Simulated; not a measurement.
# CdTe (F-43m): Ca in place of Cd, part 2 of 3

Aim: put Ca in place of Cd into a supercell of CdTe (F-43m) with 54 atoms, relax the atoms and find what it costs and how the neighbours respond.

DFT PBE, scalar-relativistic, plane waves, PAW.

## (3) The output, continued: Ca_Cd, charge +0, atoms relaxed at the host's cell

The log, continued:

```text
  k-point 0: bands = ["-95.4275", "-95.4275", "-95.4275", "-95.4275", "-95.4275", "-95.4275", "-95.4241", "-95.4241", "-95.4241", "-95.4241", "-95.4207", "-95.4207", "-95.4207", "-95.4207", "-95.4049", "-95.4049", "-95.4049", "-95.4049", "-95.4049", "-95.4049", "-95.4049", "-95.4049", "-95.4049", "-95.4049", "-95.4049", "-95.4049", "-56.4900", "-56.4900", "-56.4900", "-56.4900", "-56.4900", "-56.4900", "-56.4898", "-56.4898", "-56.4898", "-56.4898", "-56.4898", "-56.4898", "-56.4896", "-56.4896", "-56.4896", "-56.4896", "-56.4896", "-56.4896", "-56.4866", "-56.4866", "-56.4866", "-56.4866", "-56.4863", "-56.4863", "-56.4863", "-56.4863", "-56.4863", "-56.4863", "-56.4863", "-56.4863", "-56.4830", "-56.4830", "-56.4830", "-56.4830", "-56.4829", "-56.4829", "-56.4829", "-56.4829", "-56.4829", "-56.4829", "-56.4829", "-56.4829", "-56.4699", "-56.4699", "-56.4699", "-56.4699", "-56.4699", "-56.4699", "-56.4699", "-56.4699", "-56.4699", "-56.4699", "-56.4699", "-56.4699", "-56.4689", "-56.4689", "-56.4689", "-56.4689", "-56.4689", "-56.4689", "-56.4689", "-56.4689", "-56.4689", "-56.4689", "-56.4689", "-56.4689", "-56.4630", "-56.4630", "-56.4630", "-56.4630", "-56.4630", "-56.4630", "-56.4630", "-56.4630", "-56.4630", "-56.4630", "-56.4630", "-56.4630", "-34.0146", "-29.3330", "-29.3330", "-29.3329", "-29.3329", "-29.3329", "-29.3329", "-29.3327", "-29.3327", "-29.3327", "-29.3327", "-29.3327", "-29.3327", "-29.3316", "-29.3315", "-29.3315", "-29.3315", "-29.3314", "-29.3314", "-29.3314", "-29.3314", "-29.3314", "-29.3313", "-29.3313", "-29.3313", "-29.3305", "-29.3305", "-29.3305", "-29.3305", "-29.3305", "-29.3304", "-29.3304", "-29.3304", "-29.3303", "-29.3303", "-29.3303", "-29.3302", "-29.3298", "-29.3297", "-29.3297", "-29.3297", "-29.3296", "-29.3296", "-29.3296", "-29.3295", "-29.3295", "-29.3295", "-29.3295", "-29.3295", "-29.3292", "-29.3292", "-29.3292", "-29.3269", "-29.3269", "-29.3269", "-29.3269", "-29.3269", "-29.3268", "-29.3268", "-29.3268", "-29.3252", "-29.3252", "-29.3252", "-29.3251", "-29.3251", "-29.3251", "-29.3251", "-29.3251", "-29.3250", "-29.3250", "-29.3250", "-29.3250", "-29.3240", "-29.3239", "-29.3239", "-29.3239", "-29.3239", "-29.3239", "-29.3239", "-29.3239", "-29.3239", "-29.3238", "-29.3238", "-29.3238", "-29.3233", "-29.3233", "-29.3103", "-29.3103", "-29.3103", "-29.3101", "-29.3101", "-29.3101", "-29.3067", "-29.3066", "-29.3066", "-29.3066", "-29.3066", "-29.3066", "-29.3058", "-29.3058", "-29.3058", "-29.3056", "-29.3056", "-29.3056", "-29.3004", "-29.3004", "-29.3004", "-29.3004", "-29.3003", "-29.3003", "-29.2980", "-29.2980", "-29.2980", "-29.2980", "-29.2980", "-29.2978", "-29.1107", "-29.1107", "-29.1107", "-29.1107", "-29.1107", "-29.1107", "-29.1107", "-29.1107", "-29.0428", "-29.0428", "-29.0428", "-29.0428", "-29.0428", "-29.0427", "-29.0427", "-29.0427", "-29.0271", "-29.0271", "-29.0271", "-29.0263", "-15.0433", "-15.0433", "-15.0433", "-4.2619", "-4.0237", "-4.0237", "-4.0237", "-4.0235", "-4.0027", "-4.0027", "-4.0027", "-3.9785", "-3.9413", "-3.9413", "-3.9229", "-3.9229", "-3.9229", "-3.8837", "-3.8631", "-3.8631", "-3.8622", "-3.8622", "-3.8622", "-3.8586", "-3.8586", "-3.8586", "-3.7270", "-3.6761", "-3.6761", "-3.6761", "-1.5210", "-1.5210", "-1.5210", "-1.4845", "-1.4845", "-1.4845", "-1.4826", "-1.4826", "-1.4820", "-1.4820", "-1.4820", "-1.4799", "-1.4799", "-1.4799", "-1.4743", "-1.4743", "-1.4643", "-1.4643", "-1.4643", "-1.4406", "-1.4397", "-1.4397", "-1.4397", "-1.4380", "-1.4380", "-1.4380", "-1.4354", "-1.4354", "-1.4354", "-1.4320", "-1.4320", "-1.4275", "-1.4275", "-1.4275", "-1.4260", "-1.4260", "-1.4245", "-1.4245", "-1.4245", "-1.4218", "-1.4218", "-1.4218", "-1.4213", "-1.4213", "-1.4213", "-1.4206", "-1.4206", "-1.4206", "-1.4165", "-1.4165", "-1.4165", "-1.4126", "-1.3750", "-1.3750", "-1.3750", "-1.3673", "-1.3651", "-1.3651", "-1.3293", "-1.3293", "-1.3293", "-1.3280", "-1.3280", "-1.3280", "-1.3265", "-1.3238", "-1.3238", "-1.3238", "-1.3193", "-1.3193", "-1.3099", "-1.3099", "-1.3063", "-1.3063", "-1.3061", "-1.3061", "-1.3061", "-1.3058", "-1.3056", "-1.3056", "-1.3056", "-1.3047", "-1.3047", "-1.3047", "-1.2996", "-1.2996", "-1.2996", "-1.2955", "-1.2955", "-1.2940", "-1.2940", "-1.2940", "-1.2938", "-1.2938", "-1.2938", "-1.2931", "-1.2931", "-1.2931", "-1.2870", "-1.2870", "-1.2810", "-1.2787", "-1.2787", "-1.2787", "-1.2279", "-1.2279", "-1.2279", "-1.2018", "-1.2005", "-1.2005", "-1.2005", "-1.1840", "-1.1384", "-1.1384", "-1.1384", "-1.1229", "-1.1229", "-1.0852", "-0.9106", "-0.9106", "-0.9106", "-0.8744", "-0.8744", "-0.8744", "-0.8723", "-0.8723", "-0.8723", "-0.8629", "-0.8629", "-0.8560", "2.6910", "2.6910", "2.6910", "2.7046", "2.7046", "2.7116", "2.7116", "2.7116", "2.7242", "2.7242", "2.7242", "2.9829", "3.2109", "3.2109", "3.2109", "3.2211", "3.2446", "3.2446", "3.2446", "3.2495", "3.2561", "3.2561", "3.2874", "3.2874", "3.2874", "4.1753", "4.2144", "4.2144", "4.2144", "4.2185", "4.2185", "4.2207", "4.2207", "4.2207", "4.3326", "4.3326", "4.3326", "4.6263", "5.1921", "5.1921", "5.1921", "5.2203", "5.2203", "5.2203", "5.2508", "5.2508", "5.2508", "5.2832", "5.2832", "5.2832", "5.3726", "5.3737", "5.3737", "5.3737", "5.3874", "5.3874", "5.4225", "5.4225", "5.4225", "5.4863", "5.4863", "5.4863", "5.9767", "5.9767", "5.9767", "5.9910", "5.9910", "6.0127", "6.0127", "6.0127", "6.0209", "6.0209", "6.0616", "6.0616", "6.0616", "6.0730", "6.0730", "6.0730", "6.5393", "6.5393", "6.5393", "7.2090", "8.3944", "8.3944", "8.3944", "8.4060", "8.4729", "8.4729", "8.4729", "8.7340", "9.2306", "9.2306", "9.3353", "9.3353", "9.3353", "9.4118", "9.4931", "9.4931", "9.5728", "9.5728", "9.5728", "9.5905", "9.5905", "9.5905", "9.6352", "9.6352", "9.6352", "9.6977", "9.6977", "9.7174", "9.7189", "9.7189", "9.7189", "10.8418", "10.8604", "10.8604", "10.9168", "10.9168", "10.9168", "11.2637", "11.2637", "11.2637", "11.5283", "11.5283", "11.5379", "11.5379", "11.5379", "11.6788", "11.6788", "11.6788", "11.7094", "11.7094", "11.7094", "11.7892", "11.7892", "11.7892", "11.7896", "11.7896", "11.8043", "11.8043", "11.8043", "11.8162", "11.8162", "11.8162", "12.0474", "12.2063", "12.2063", "12.2063", "12.2476", "12.2476", "12.6509", "12.6509", "12.6509", "12.6616", "12.7019", "12.7019", "12.7019", "12.7720", "13.2810", "13.2810", "13.2831", "13.2831", "13.2831", "13.3225", "13.3711", "13.3711", "13.3711", "13.3749", "13.3749", "13.3749", "13.3761", "13.3761", "13.3872", "13.3872", "13.3872", "13.4575", "13.5243", "13.5243"]
  k-point 1: bands = ["-95.4275", "-95.4275", "-95.4275", "-95.4275", "-95.4275", "-95.4275", "-95.4241", "-95.4241", "-95.4241", "-95.4241", "-95.4207", "-95.4207", "-95.4207", "-95.4207", "-95.4049", "-95.4049", "-95.4049", "-95.4049", "-95.4049", "-95.4049", "-95.4049", "-95.4049", "-95.4049", "-95.4049", "-95.4049", "-95.4049", "-56.4900", "-56.4900", "-56.4900", "-56.4900", "-56.4900", "-56.4900", "-56.4898", "-56.4898", "-56.4898", "-56.4898", "-56.4898", "-56.4898", "-56.4896", "-56.4896", "-56.4896", "-56.4896", "-56.4896", "-56.4896", "-56.4866", "-56.4866", "-56.4866", "-56.4866", "-56.4863", "-56.4863", "-56.4863", "-56.4863", "-56.4863", "-56.4863", "-56.4863", "-56.4863", "-56.4830", "-56.4830", "-56.4830", "-56.4830", "-56.4829", "-56.4829", "-56.4829", "-56.4829", "-56.4829", "-56.4829", "-56.4829", "-56.4829", "-56.4699", "-56.4699", "-56.4699", "-56.4699", "-56.4699", "-56.4699", "-56.4699", "-56.4699", "-56.4699", "-56.4699", "-56.4699", "-56.4699", "-56.4689", "-56.4689", "-56.4689", "-56.4689", "-56.4689", "-56.4689", "-56.4689", "-56.4689", "-56.4689", "-56.4689", "-56.4689", "-56.4689", "-56.4630", "-56.4630", "-56.4630", "-56.4630", "-56.4630", "-56.4630", "-56.4630", "-56.4630", "-56.4630", "-56.4630", "-56.4630", "-56.4630", "-34.0146", "-29.3330", "-29.3330", "-29.3329", "-29.3329", "-29.3329", "-29.3329", "-29.3327", "-29.3327", "-29.3327", "-29.3327", "-29.3327", "-29.3327", "-29.3315", "-29.3315", "-29.3315", "-29.3315", "-29.3314", "-29.3314", "-29.3314", "-29.3313", "-29.3313", "-29.3313", "-29.3313", "-29.3313", "-29.3305", "-29.3305", "-29.3305", "-29.3305", "-29.3305", "-29.3304", "-29.3304", "-29.3304", "-29.3303", "-29.3303", "-29.3303", "-29.3302", "-29.3298", "-29.3298", "-29.3297", "-29.3297", "-29.3296", "-29.3296", "-29.3296", "-29.3295", "-29.3295", "-29.3295", "-29.3295", "-29.3295", "-29.3292", "-29.3292", "-29.3292", "-29.3269", "-29.3269", "-29.3269", "-29.3269", "-29.3269", "-29.3268", "-29.3268", "-29.3268", "-29.3252", "-29.3252", "-29.3252", "-29.3251", "-29.3251", "-29.3251", "-29.3251", "-29.3251", "-29.3250", "-29.3250", "-29.3250", "-29.3250", "-29.3239", "-29.3239", "-29.3239", "-29.3239", "-29.3239", "-29.3239", "-29.3238", "-29.3238", "-29.3238", "-29.3238", "-29.3238", "-29.3238", "-29.3232", "-29.3232", "-29.3103", "-29.3103", "-29.3103", "-29.3101", "-29.3101", "-29.3101", "-29.3067", "-29.3066", "-29.3066", "-29.3066", "-29.3066", "-29.3066", "-29.3058", "-29.3058", "-29.3058", "-29.3056", "-29.3056", "-29.3056", "-29.3004", "-29.3004", "-29.3004", "-29.3004", "-29.3003", "-29.3003", "-29.2980", "-29.2980", "-29.2980", "-29.2980", "-29.2980", "-29.2978", "-29.1107", "-29.1107", "-29.1107", "-29.1107", "-29.1107", "-29.1107", "-29.1107", "-29.1107", "-29.0428", "-29.0428", "-29.0428", "-29.0428", "-29.0428", "-29.0427", "-29.0427", "-29.0427", "-29.0271", "-29.0271", "-29.0271", "-29.0263", "-15.0433", "-15.0433", "-15.0433", "-4.1886", "-4.1668", "-4.0229", "-4.0229", "-4.0223", "-4.0068", "-4.0068", "-3.9804", "-3.9413", "-3.9403", "-3.9403", "-3.9206", "-3.9206", "-3.9159", "-3.8870", "-3.8642", "-3.8642", "-3.8609", "-3.8609", "-3.8602", "-3.8588", "-3.8588", "-3.8586", "-3.7291", "-3.6761", "-3.6761", "-3.6722", "-1.5100", "-1.5100", "-1.5013", "-1.5013", "-1.4748", "-1.4737", "-1.4737", "-1.4698", "-1.4698", "-1.4685", "-1.4675", "-1.4671", "-1.4671", "-1.4640", "-1.4640", "-1.4626", "-1.4626", "-1.4618", "-1.4597", "-1.4597", "-1.4588", "-1.4588", "-1.4573", "-1.4573", "-1.4556", "-1.4544", "-1.4544", "-1.4538", "-1.4448", "-1.4448", "-1.4439", "-1.4394", "-1.4364", "-1.4364", "-1.4353", "-1.4283", "-1.4274", "-1.4274", "-1.4248", "-1.4240", "-1.4240", "-1.4210", "-1.4210", "-1.4192", "-1.4179", "-1.4179", "-1.4165", "-1.4119", "-1.4119", "-1.4066", "-1.4066", "-1.4045", "-1.4034", "-1.3608", "-1.3586", "-1.3586", "-1.3551", "-1.3526", "-1.3526", "-1.3440", "-1.3440", "-1.3392", "-1.3379", "-1.3379", "-1.3354", "-1.3274", "-1.3245", "-1.3234", "-1.3234", "-1.3206", "-1.3206", "-1.3123", "-1.3123", "-1.3100", "-1.3100", "-1.3084", "-1.3073", "-1.3073", "-1.3071", "-1.3069", "-1.3053", "-1.3051", "-1.3048", "-1.3048", "-1.3030", "-1.3030", "-1.3005", "-1.3005", "-1.2990", "-1.2990", "-1.2951", "-1.2950", "-1.2950", "-1.2938", "-1.2923", "-1.2923", "-1.2891", "-1.2891", "-1.2870", "-1.2842", "-1.2842", "-1.2826", "-1.2826", "-1.2814", "-1.2791", "-1.2447", "-1.2447", "-1.2288", "-1.2262", "-1.2262", "-1.2127", "-1.0718", "-1.0718", "-1.0695", "-1.0386", "-1.0386", "-1.0228", "-1.0054", "-0.9456", "-0.9382", "-0.9382", "-0.9169", "-0.9169", "-0.9108", "-0.8826", "-0.8826", "-0.8720", "-0.8706", "-0.8706", "-0.8664", "2.4989", "2.6626", "2.6749", "2.6749", "2.6875", "2.6875", "2.7164", "2.7168", "2.7168", "2.7295", "2.7295", "2.7358", "2.8402", "2.8784", "2.8784", "2.8848", "2.9195", "2.9195", "3.3805", "3.5970", "3.5970", "3.6121", "3.6257", "3.6257", "4.2217", "4.4184", "4.4184", "4.4192", "4.4726", "4.4726", "4.4918", "4.6364", "4.6364", "4.6418", "4.6624", "4.6624", "4.7365", "4.8831", "4.9265", "4.9422", "4.9422", "4.9717", "4.9717", "5.0251", "5.0931", "5.0995", "5.0995", "5.1259", "5.1320", "5.1320", "5.1401", "5.1411", "5.1479", "5.1479", "5.2079", "5.2079", "5.3117", "5.5170", "5.5523", "5.5523", "5.5845", "5.5845", "5.6233", "5.6233", "5.6565", "5.6925", "5.7297", "5.7344", "5.7344", "5.8469", "5.8515", "5.8515", "5.8612", "5.8612", "5.8910", "5.9247", "5.9247", "6.3276", "6.3276", "6.3754", "6.3754", "8.2536", "8.2816", "8.4467", "9.2328", "9.2588", "9.2588", "9.2622", "9.2622", "9.2702", "9.2812", "9.3054", "9.3054", "9.3220", "9.3220", "9.3507", "9.3523", "9.3523", "9.4111", "9.4111", "9.4172", "9.8143", "9.9457", "9.9457", "10.1129", "10.1225", "10.1225", "10.1441", "10.1658", "10.1658", "10.2530", "10.2893", "10.2893", "10.5285", "10.5313", "10.5313", "10.6496", "10.6496", "10.6978", "10.6978", "10.7117", "10.7944", "10.9844", "10.9844", "11.1641", "11.2538", "11.2538", "11.2631", "11.2939", "11.4495", "11.4642", "11.4642", "11.5229", "11.5229", "11.5520", "11.6112", "11.6112", "11.6502", "11.6502", "11.7154", "11.7154", "11.7623", "12.0124", "12.0124", "12.1136", "12.1685", "12.1832", "12.1832", "12.1956", "12.2037", "12.2037", "12.2525", "12.2525", "12.2762", "12.2762", "12.3333", "12.3595", "12.3878", "12.3878", "12.4671", "12.4671", "12.5570", "12.6033", "12.6274", "12.6822", "12.6822", "12.6897", "12.7811", "12.7811", "12.8311", "12.8604", "12.8604", "13.0078", "13.1276", "13.1276", "13.4227", "13.4227", "13.4304"]
```

(Part 2 of 3 ends here.)

Run times: 4 of the runs behind this (inputs of 2 to 54 atoms) needed 1.4 s to 3.8 min of wall time each, on 8 threads of Arm Neoverse V2. For example: PBE cell relaxation (2 atoms), 1.5 s; PBE single point (54 atoms), 37 s; PBE relaxation (54 atoms), 3.8 min. Launch command: `dft run input.yaml --threads 8 --pin off --max-ram 16384MiB --backend cpu --events-out ev --progress --plain --runs-dir out`. The times give a sense of scale, and aren't a controlled comparison. The machines were shared, so the times are rough. The program was a development build.
